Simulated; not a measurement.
Se on an O site in In2O3

Computed with a plane-wave PAW code (scalar-relativistic, PAW set soft_2): PBEsol, no spin polarisation, 420 eV cutoff, k-mesh 2×2×2 shifted by half a step.

The relaxed host crystal (Kohn–Sham gap 1.11 eV):

```
In O
1.0
     2.75622    1.59130    4.84570
    -2.75622    1.59130    4.84570
     0.00000   -3.18261    4.84570
In O
4 6
Direct
  0.64255 0.64255 0.64255
  0.85745 0.85745 0.85745
  0.35745 0.35745 0.35745
  0.14255 0.14255 0.14255
  0.04586 0.75000 0.45414
  0.75000 0.45414 0.04586
  0.45414 0.04586 0.75000
  0.95414 0.25000 0.54586
  0.54586 0.95414 0.25000
  0.25000 0.54586 0.95414
```

Supercell of 40 atoms, rows of the matrix [[-1,1,1],[1,-1,1],[1,1,-1]] times the cell vectors; Se on an O site at (0.046, 0.750, 0.454) in fractions of the cell above. Atoms are relaxed at the host's cell.

Distances from the Se atom (Å), by shell of the perfect crystal:

```csv
shell,perfect crystal,"relaxed, charge 0"
2 In,2.13,2.40
2 In,2.26,2.52
2 O,2.82,3.01
2 O,2.94,3.05
```

```json
{"charge": "0", "gap of the cell on the mesh (eV)": "2.08", "carriers": "none in the bands"}
```

On this mesh the host's own supercell has a gap of 2.53 eV.

Formation energy of the neutral defect: 4.41 eV, taking atoms from and to the elements' standard states (no corrections for gases), so it belongs to those chemical potentials alone.

Relaxed cell at charge 0:

```
In2O3 Se_O charge 0
1.0
    -5.5124   -3.1826    4.8457
     5.5124   -3.1826    4.8457
     0.0000    6.3652    4.8457
In Se O
16 1 23
Direct
  0.6442 0.6359 0.6416
  0.1442 0.1394 0.6453
  0.1414 0.6567 0.1349
  0.6393 0.1379 0.1268
  0.8651 0.8433 0.8586
  0.3547 0.3606 0.8558
  0.3584 0.8641 0.3558
  0.8732 0.3621 0.3607
  0.3166 0.3764 0.3484
  0.8554 0.8624 0.3587
  0.8660 0.3636 0.8600
  0.3618 0.8520 0.8557
  0.1400 0.1364 0.1340
  0.6413 0.6376 0.1446
  0.6516 0.1236 0.6834
  0.1443 0.6480 0.6382
  0.5859 0.2500 0.4141
  0.1025 0.7525 0.3947
  0.1043 0.2500 0.8957
  0.6053 0.7475 0.8975
  0.2377 0.4010 0.6031
  0.7564 0.8896 0.6084
  0.7534 0.3978 0.0999
  0.2540 0.8992 0.0979
  0.3916 0.6104 0.2436
  0.9001 0.1022 0.2466
  0.9021 0.6008 0.7460
  0.3969 0.0990 0.7623
  0.4021 0.7500 0.5979
  0.9034 0.2505 0.6087
  0.8963 0.7500 0.1037
  0.3913 0.2495 0.0966
  0.6054 0.3968 0.7659
  0.1061 0.8955 0.7510
  0.0934 0.4072 0.2269
  0.6020 0.8934 0.2436
  0.7564 0.6066 0.3980
  0.2341 0.1032 0.3946
  0.2490 0.6045 0.8939
  0.7731 0.0928 0.9066
```

Caveats: semilocal functionals make gaps too small, which shifts levels too; small supercell, so energies and levels can be off by tenths of an eV; the atoms kept the symmetry of the start, so a distorted state could lie lower.

Timing: 4 of the runs behind this (inputs of 10 to 40 atoms) took 2.1 to 49 s of wall time each, on 8 threads of AMD EPYC 7B13 (Zen 3). Of these: PBEsol single point (40 atoms), 2.1 s; PBEsol cell relaxation (10 atoms), 9.2 s; PBEsol relaxation (40 atoms), 49 s. Launch command: `dft run input.yaml --threads 8 --pin off --max-ram 16384MiB --backend cpu --events-out ev --progress --plain --runs-dir out`. This isn't a like-for-like benchmark. The machines were shared, and the program was a development build.
